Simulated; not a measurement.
# YbNi2: single point with PBE

Crystal: YbNi2.

```
Yb Ni
1.0
     0.00000    3.54950    3.54950
     3.54950    0.00000    3.54950
     3.54950    3.54950    0.00000
Yb Ni
2 4
Direct
  0.75000 0.75000 0.75000
  0.50000 0.50000 0.50000
  0.12500 0.62500 0.12500
  0.12500 0.12500 0.62500
  0.62500 0.12500 0.12500
  0.12500 0.12500 0.12500
```

- Program: an electronic-structure code
- Task: single point
- Functional: PBE
- Potentials or basis: built-in PAW
- Cutoff: 420 eV (not typed: the program's choice for these potentials)
- k mesh: 6 × 6 × 6
- Occupations: fermi-dirac, width 0.05 eV
- Spin: collinear spin, ferromagnetic start
- Starting moments: [0.5, 0.5, 0.5, 0.5, 0.5, 0.5] μB
- Fixed moment: 3 μB

The pressure is 3.3 GPa and the net moment is 3.00 μB per cell. The absolute moment is 3.00 μB per cell and the site moments are Yb +0.41; Ni +0.50 μB.

It took 13 s on 2 threads of AMD EPYC 7R43 64-Core Processor (Zen 3), with other jobs on the host, peak memory 0.56 GiB.

Caveat: the total moment is fixed, so each spin has its own Fermi level; the thresholds are loose for stress. The state reached can hang on the start; a lower one may exist.
